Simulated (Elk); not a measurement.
Bands of Na

```
Na
1.0
     3.19665   -1.85655    0.00000
     3.19665    1.85655    0.00000
    -2.17445    0.00000    9.36485
Na
3
Direct
  0.00000 0.00000 0.00000
  0.22242 0.22242 0.66668
  0.77758 0.77758 0.33332
```

Atoms are numbered in the order listed.

The cell is the one relaxed in the Materials Project (mp-973198), not relaxed further here; entries there can be hypothetical.

These are results of Elk 11.2.3 with local patches, DFT, PBE, all-electron APW+lo, Dirac cores, scalar-relativistic bands, not measurements.

Numerical set-up: a Γ-centred 10×10×4 k mesh, Fermi–Dirac smearing of 0.0544 eV, R·Kmax = 8 on the mean sphere radius, lmax = 10, no spin polarisation; local orbitals for empty d or f shells were added to the species files; no run of a second program bears this one out, and levels, gaps and moments can depend on Elk's basis and start.

Points in fractions of the reciprocal vectors of this cell: Γ (0, 0, 0), C (-0.339, 0.339, 0), C2 (-0.661, -0.339, 0), Y2 (-0.5, -0.5, 0), M2 (-0.5, -0.5, 0.5), D (-0.674, -0.326, 0.5), D2 (-0.326, 0.326, 0.5), A (0, 0, 0.5). The path joins them by straight lines in the order Γ–C–C2–Y2–Γ–M2–D–D2–A; legs that retrace an earlier one aren't tabulated. Energies are in eV from the Fermi level.

**Question.** Is there a gap?

**Answer.** none: with an odd electron count and no spin polarisation the bands can't all be full, a metal in this set-up (spin order or a larger cell could open a gap).

**Question.** List the levels between -5 and 5 eV at the symmetry points.

**Answer.** 
Γ: -3.25, -1.51 (×2), 3.50 (×2)
C: 1.54, 1.71, 1.75, 2.00, 2.39, 3.40, 3.61, 4.44, 4.64
C2: 1.54, 1.71, 1.75, 2.00, 2.39, 3.40, 3.61, 4.44, 4.64
Y2: 0.56, 0.65, 0.97, 1.38, 3.31, 3.44, 4.94, 4.99
M2: 0.40, 0.52, 1.38, 1.84, 2.61, 2.75
D: 1.56, 1.68, 1.79 (×2), 2.62, 3.25, 3.90, 4.18, 4.75
D2: 1.56, 1.68, 1.79 (×2), 2.62, 3.25, 3.90, 4.18, 4.75
A: -2.81 (×2), 0.45, 0.79

Time and hardware: the Elk run behind this (3 atoms in its input) took 13 min of wall time on one thread of Arm Neoverse N1. The command was `OMP_NUM_THREADS=1 elk`. The host was shared, so the time is rough.
